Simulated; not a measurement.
# What DFT gives for LaB₂C₂

```
C La B
1.0
     3.86176    0.00000    0.00000
     0.00000    3.86176    0.00000
     0.00000    0.00000    8.00655
C La B
4 2 4
Direct
  0.17300 0.50000 0.25000
  0.50000 0.82700 0.75000
  0.82700 0.50000 0.25000
  0.50000 0.17300 0.75000
  0.00000 0.00000 0.00000
  0.00000 0.00000 0.50000
  0.50000 0.22600 0.25000
  0.22600 0.50000 0.75000
  0.50000 0.77400 0.25000
  0.77400 0.50000 0.75000
```

The numbers come from plane-wave PAW DFT: PBE, no spin polarisation, 420 eV, 9×9×4 Γ-centred k points, fermi-dirac occupations (width 0.0855 eV). Nothing was relaxed.

(1) Is it stable against the elements?

(2) How is the charge shared?

(3) Is the cell too large or too small?

(4) Which atom feels the largest force, and which way?

(5) Metal or insulator?

Origin: a database entry at a rescaled volume. Caveats: forces this large suggest misplaced atoms in the database entry; atoms or cell far from equilibrium; f levels without a U or exact exchange are poorly placed.

Results:

(1) -0.27 eV an atom against the elements' usual phases (free molecules for gases, crystals otherwise, with no correction for O₂ or N₂), so it is bound against them; other compounds may still compete. Relaxing would lower it.

(2) Bader charges in e: La +1.57, B +0.64, C -1.43. In the mean La gives up most and C takes most.

(3) The pressure is -1.5 GPa (compression positive), so with the atoms held at these fractions the cell would first shrink; the forces are large, so a full relaxation may end otherwise. The principal stresses -1.9, -1.9, -0.8 GPa differ, so its shape would change too.

(4) The largest is on C1 (and as large on other atoms): 4.27 eV/Å, components (4.27, 0.00, 0.00). It makes 180° with the line to a nearest neighbour, C3 at 1.34 Å, pointing away from it.

(5) It is a metal, with about 2.8 states/eV a cell as the mean within 0.25 eV of the Fermi level, mostly La d (39 %), B p (26 %) and C p (19 %).

Timing: the run behind this (10 atoms in its input) needed 1.8 min (wall time) on one thread (processor not recorded). The program was a development build.
